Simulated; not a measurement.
**Cs: the effect of target pressure**

Cs:

```
Cs
1.0
     0.00000    3.94834    3.94834
     3.94834    0.00000    3.94834
     3.94834    3.94834    0.00000
Cs
1
Direct
  0.00000 0.00000 0.00000
```

This isn't the form of Cs at room conditions, which is bcc.

Alike in all runs:

- Program: an electronic-structure code
- Task: relaxation of cell and atoms
- Functional: PBEsol
- Potentials or basis: all-electron LAPW, scalar-relativistic
- Basis error allowed: 0.001 eV/atom
- k mesh: 6 × 6 × 6
- Occupations: fermi-dirac, width 0.05 eV
- Spin: no spin polarisation

Each run relaxes the cell or the atoms first.

```tsv
target pressure	relaxed volume (Å³/atom)
0 GPa	?
5 GPa	46.22
10 GPa	32.42
20 GPa	27.01
30 GPa	24.65
```

What does the run with target pressure 0 GPa give?

Relaxed volume 110.80 Å³/atom.

Worked out: A parabola through the other rows of the relaxed volume, of slope -2.64 Å³/atom per GPa there, extrapolates to 56.48 Å³/atom, against the run's 110.80.

Caveats: the volume moved by over 15 % (some runs).

The runs don't all hold the same shells in valence.

Time and hardware: 5 timed runs behind this (PBEsol cell relaxation) took 4.1 to 14 s of wall time each (median 11 s), on one thread of AMD EPYC 7R43 (Zen 3). The hosts were shared with other jobs. The program was a development build.
